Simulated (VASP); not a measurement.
# InTe (Fm-3m) in VASP: settings compared

The runs below take InTe through single point, with PBE, r2SCAN.

Program: VASP 6.6.1. These are calculated values, not measurements. Logs are shortened: lines on timing, memory, paths and dates and some standing lists are left out, and cuts for length are marked.

### 1 The structure

Symmetry: Fm-3m, No. 225, cubic system. The conventional cell has a = 6.240 Å, b = 6.240 Å, c = 6.240 Å, α = 90.00°, β = 90.00°, γ = 90.00°. In (site symmetry m-3m) has 6 Te at 3.12 Å as nearest neighbours. Around Te (site symmetry m-3m) lie 6 In at 3.12 Å.

The cell comes from a database or a generator and needn't be the stable form of this composition.

### 2 Single point, PBE (functional pbe, volume scaled by 1.04)

Input file INCAR:

```
SYSTEM = InTe
ALGO = Normal ; EDIFF = 1E-6
ENCUT = 520 ; GGA = PE
ISIF = 2 ; ISMEAR = -1
LASPH = .TRUE. ; LCHARG = .FALSE.
LREAL = .FALSE. ; LWAVE = .FALSE.
NBANDS = 16 ; NELM = 100
PREC = Accurate ; SIGMA = 0.08
```

Input file KPOINTS:

```
k-points
0
G
  9 9 9
  0 0 0
```

Input file POSCAR:

```
InTe
1.0
    0.0000000000      3.1608829188      3.1608829188
    3.1608829188      0.0000000000      3.1608829188
    3.1608829188      3.1608829188      0.0000000000
In Te
1 1
Direct
    0.0000000000      0.0000000000      0.0000000000
    0.5000000000      0.5000000000      0.5000000000
```

Potentials or basis: VASP PAW PBE potentials, release 64 (In_d, Te).

Command:

```
> cat potpaw_PBE.64/In_d/POTCAR potpaw_PBE.64/Te/POTCAR > POTCAR
> mpirun -np 1 vasp_std > vasp.out
```

OUTCAR:

```text
SYSTEM = InTe
   EDIFF = 1E-6
   ENCUT = 520
   GGA = PE
   ISIF = 2
   ISMEAR = -1
   LASPH = .TRUE.
   LREAL = .FALSE.
   NELM = 100
   PREC = Accurate

 ion  position               nearest neighbor table
   1  0.000  0.000  0.000-   2 3.16   2 3.16   2 3.16   2 3.16   2 3.16   2 3.16
   2  0.500  0.500  0.500-   1 3.16   1 3.16   1 3.16   1 3.16   1 3.16   1 3.16

  LATTYP: Found a face centered cubic cell.
 ALAT       =     6.3217658376

  Lattice vectors:

 A1 = (   0.0000000000,   3.1608829188,   3.1608829188)
 A2 = (   3.1608829188,   0.0000000000,   3.1608829188)
 A3 = (   3.1608829188,   3.1608829188,   0.0000000000)

Analysis of symmetry for initial positions (statically):
=====================================================================
 Subroutine PRICEL returns:
 Original cell was already a primitive cell.

 Routine SETGRP: Setting up the symmetry group for a
 face centered cubic supercell.

 Subroutine GETGRP returns: Found 48 space group operations
 (whereof 48 operations were pure point group operations)
 out of a pool of 48 trial point group operations.

The static configuration has the point symmetry O_h .

Analysis of symmetry for dynamics (positions and initial velocities):
=====================================================================
 Subroutine PRICEL returns:
 Original cell was already a primitive cell.

 Routine SETGRP: Setting up the symmetry group for a
 face centered cubic supercell.

 Subroutine GETGRP returns: Found 48 space group operations
 (whereof 48 operations were pure point group operations)
 out of a pool of 48 trial point group operations.

The dynamic configuration has the point symmetry O_h .

 Subroutine INISYM returns: Found 48 space group operations
 (whereof 48 operations are pure point group operations),
 and found     1 'primitive' translations

----------------------------------------------------------------------------------------

                                     Primitive cell

  volume of cell :      63.1619

  direct lattice vectors                    reciprocal lattice vectors
     0.000000000  3.160882919  3.160882919    -0.158183651  0.158183651  0.158183651
     3.160882919  0.000000000  3.160882919     0.158183651 -0.158183651  0.158183651
     3.160882919  3.160882919  0.000000000     0.158183651  0.158183651 -0.158183651

  length of vectors
     4.470163493  4.470163493  4.470163493     0.273982120  0.273982120  0.273982120

  position of ions in fractional coordinates (direct lattice)
     0.000000000  0.000000000  0.000000000
     0.500000000  0.500000000  0.500000000

  ion indices of the primitive-cell ions
   primitive index   ion index
                 1           1
                 2           2

----------------------------------------------------------------------------------------

 KPOINTS: k-points

Automatic generation of k-mesh.
 Grid dimensions read from file:
 generate k-points for:    9    9    9

 Generating k-lattice:

  Cartesian coordinates                     Fractional coordinates (reciprocal lattice)
    -0.017575961  0.017575961  0.017575961     0.111111111  0.000000000  0.000000000
     0.017575961 -0.017575961  0.017575961     0.000000000  0.111111111  0.000000000
     0.017575961  0.017575961 -0.017575961     0.000000000  0.000000000  0.111111111

  Length of vectors
     0.030442458  0.030442458  0.030442458

  Shift w.r.t. Gamma in fractional coordinates (k-lattice)
     0.000000000  0.000000000  0.000000000

 Subroutine IBZKPT returns following result:
 ===========================================

 Found     35 irreducible k-points:

 Following reciprocal coordinates:
            Coordinates               Weight
  0.000000  0.000000  0.000000      1.000000
  0.111111  0.000000  0.000000      8.000000
  0.222222  0.000000  0.000000      8.000000
  0.333333  0.000000  0.000000      8.000000
  0.444444  0.000000  0.000000      8.000000
  0.111111  0.111111  0.000000      6.000000
[... 16 lines left out ...]
 -0.333333  0.333333  0.000000     12.000000
  0.444444  0.444444  0.000000      6.000000
 [... further k-points ...]
   k-points           NKPTS =     35   k-points in BZ     NKDIM =     35   number of bands    NBANDS=     16
   number of dos      NEDOS =    301   number of ions     NIONS =      2
   total plane-waves  NPLWV =  46656
   dimension x,y,z NGX =    36 NGY =   36 NGZ =   36
   dimension x,y,z NGXF=    72 NGYF=   72 NGZF=   72
   ions per type =               1   1
   NGX,Y,Z   is equivalent  to a cutoff of  13.39, 13.39, 13.39 a.u.
   NGXF,Y,Z  is equivalent  to a cutoff of  26.78, 26.78, 26.78 a.u.
 SYSTEM =  InTe
   PREC   = accura    normal or accurate (medium, high low for compatibility)
   ISTART =      0    job   : 0-new  1-cont  2-samecut
   ICHARG =      2    charge: 1-file 2-atom 10-const
   ISPIN  =      1    spin polarized calculation?
   LNONCOLLINEAR =      F non collinear calculations
   LSORBIT =      F    spin-orbit coupling
   LASPH  =      T    aspherical Exc in radial PAW
   ENCUT  =  520.0 eV  38.22 Ry    6.18 a.u.   8.31  8.31  8.31*2*pi/ulx,y,z
   NELM   =    100;   NELMIN=  2; NELMDL= -5     # of ELM steps
   EDIFF  = 0.1E-05   stopping-criterion for ELM
   LREAL  =      F    real-space projection
   EDIFFG = 0.1E-04   stopping-criterion for IOM
   NSW    =      0    number of steps for IOM
   IBRION =     -1    ionic relax: 0-MD 1-quasi-New 2-CG
   NFREE  =      0    steps in history (QN), initial steepest desc. (CG)
   ISIF   =      2    stress and relaxation
   ISYM   =      2    0-nonsym 1-usesym 2-fastsym
   POTIM  = 0.5000    time-step for ionic-motion
   TEBEG  =    0.0;   TEEND  =   0.0 temperature during run
   PSTRESS=    0.0 pullay stress
   NELECT =      19.0000    total number of electrons
   NUPDOWN=      -1.0000    fix difference up-down
   EMIN   =  10.00;   EMAX   =-10.00  energy-range for DOS
   EFERMI =   0.00;   METHOD = LEGACY
   ISMEAR =    -1;   SIGMA  =   0.08  broadening in eV -4-tet -1-fermi 0-gaus
   EFERMI_NEDOS =   21; number of points for ismear=-14 and -15
   IALGO  =     38    algorithm
   IMIX   =      4    mixing-type and parameters
     AMIX     =   0.40;   BMIX     =  1.00
     AMIX_MAG =   1.60;   BMIX_MAG =  1.00
  volume/ion in A,a.u.               =      31.58       213.12
  Fermi-wavevector in a.u.,A,eV,Ry     =   1.096918  2.072875 16.370935  1.203230
  Thomas-Fermi vector in A             =   2.233269
   LORBIT       =      0    0 simple, 1 ext, 2 COOP (PROOUT), +10 PAW based schemes
   GGA     = PE    functional components
   LHFCALC =     F    Hartree Fock is set to
   AEXX    =    0.0000 exact exchange contribution
   IVDW    =     0    specifies the selected vdW correction
   LEPSILON=     F    determine dielectric tensor
   LRPA    =     F    only Hartree local field effects (RPA)
 non-spin polarized calculation
  energy-cutoff  :      520.00
  volume of cell :       63.16
 maximum number of plane-waves:      1720
 NGX is ok and might be reduce to    36
   NGX = 17   NGY = 17   NGZ = 17

 number of electron      19.0000003 magnetization

 Free energy of the ion-electron system (eV)
  ---------------------------------------------------
  ext. energy  EPLUGINS =         0.00000000
  ---------------------------------------------------
  free energy    TOTEN  =        -6.29948808 eV

  energy without entropy =       -6.27346133  energy(sigma->0) =       -6.28647471

 E-fermi :   6.1333     XC(G=0):  -9.3186

 val. band max:        6.0608303008   @ k =  -0.3333   0.3333   0.1111
 cond. band min:       6.1866611026   @ k =  -0.3333   0.4444   0.2222
 fundamental gap:      0.1258308018
 Fermi energy:         6.1333472220

 k-point     1 :       0.0000    0.0000    0.0000
  band No.  band energies     occupation
      1      -8.5145      2.00000
      2      -8.5145      2.00000
      3      -8.4977      2.00000
      4      -8.4977      2.00000
      5      -8.4977      2.00000
      6      -6.0004      2.00000
[... 8 lines left out ...]
     15      11.7097      0.00000
     16      11.7097      0.00000

 k-point     2 :       0.1111    0.0000    0.0000
  band No.  band energies     occupation
      1      -8.5167      2.00000
      2      -8.5167      2.00000
      3      -8.4975      2.00000
      4      -8.4957      2.00000
      5      -8.4957      2.00000
      6      -5.9115      2.00000
[... 8 lines left out ...]
     15      12.0033      0.00000
     16      12.0033      0.00000

 k-point     3 :       0.2222    0.0000    0.0000
  band No.  band energies     occupation
      1      -8.5231      2.00000
      2      -8.5231      2.00000
      3      -8.4973      2.00000
      4      -8.4897      2.00000
      5      -8.4897      2.00000
      6      -5.6635      2.00000
[... 8 lines left out ...]
     15      12.7021      0.00000
     16      12.7021      0.00000

 k-point     4 :       0.3333    0.0000    0.0000
  band No.  band energies     occupation
      1      -8.5309      2.00000
      2      -8.5309      2.00000
      3      -8.4973      2.00000
      4      -8.4825      2.00000
      5      -8.4825      2.00000
      6      -5.3266      2.00000
[... 8 lines left out ...]
     15      13.7843      0.00000
     16      13.7843      0.00000
[... 324 lines left out ...]
 k-point    22 :      -0.4444    0.3333    0.0000
  band No.  band energies     occupation
      1      -8.6136      2.00000
      2      -8.5133      2.00000
      3      -8.5019      2.00000
      4      -8.4744      2.00000
      5      -8.4700      2.00000
      6      -4.6261      2.00000
[... 8 lines left out ...]
     15      15.6312      0.00000
     16      15.8046      0.00000

 k-point    23 :      -0.3333    0.3333    0.0000
  band No.  band energies     occupation
      1      -8.5922      2.00000
      2      -8.5226      2.00000
      3      -8.4940      2.00000
      4      -8.4810      2.00000
      5      -8.4735      2.00000
      6      -4.6789      2.00000
[... 8 lines left out ...]
     15      14.4678      0.00000
     16      15.0086      0.00000

 k-point    24 :       0.4444    0.4444    0.0000
  band No.  band energies     occupation
      1      -8.6395      2.00000
      2      -8.5105      2.00000
      3      -8.5014      2.00000
      4      -8.4671      2.00000
      5      -8.4671      2.00000
      6      -4.6104      2.00000
[... 8 lines left out ...]
     15      15.9773      0.00000
     16      17.6086      0.00000

 [... further k-points ...]
[... 5 lines left out ...]
  --------------------------------------------------------------------------------------
  -------------------------------------------------------------------------------------
  Total       -0.1985775     -0.1985775     -0.1985775      0.0000000      0.0000000      0.0000000
  in kB       -5.0371567     -5.0371567     -5.0371567      0.0000000      0.0000000      0.0000000
  external PRESSURE =      -5.0371567 kB  Pullay stress =       0.0000000 kB

 VOLUME and BASIS-vectors are now :
 -----------------------------------------------------------------------------
  energy-cutoff  :      520.00
  volume of cell :       63.16
      direct lattice vectors                 reciprocal lattice vectors
     0.000000000  3.160882919  3.160882919    -0.158183651  0.158183651  0.158183651
     3.160882919  0.000000000  3.160882919     0.158183651 -0.158183651  0.158183651
     3.160882919  3.160882919  0.000000000     0.158183651  0.158183651 -0.158183651

 POSITION                                       TOTAL-FORCE (eV/Angst)
 -----------------------------------------------------------------------------------
      0.00000      0.00000      0.00000        -0.000000      0.000000      0.000000
      3.16088      3.16088      3.16088         0.000000     -0.000000     -0.000000
 -----------------------------------------------------------------------------------
    total drift:                               -0.000000      0.000000      0.000000

  FREE ENERGIE OF THE ION-ELECTRON SYSTEM (eV)
  ---------------------------------------------------
  free  energy   TOTEN  =        -6.2994880840 eV

  energy  without entropy=       -6.2734613288  energy(sigma->0) =       -6.28647471
```

It took 31 s on 1 thread of Intel Xeon Platinum 8488C (Sapphire Rapids), shared host; peak memory 0.22 GiB.

Results:

```yaml
Free_energy: -6.2995 eV
Pressure: -0.5 GPa
Band_gap_on_the_k_mesh: none (metal or under the smearing width)
```

[end of part 1 of 2]
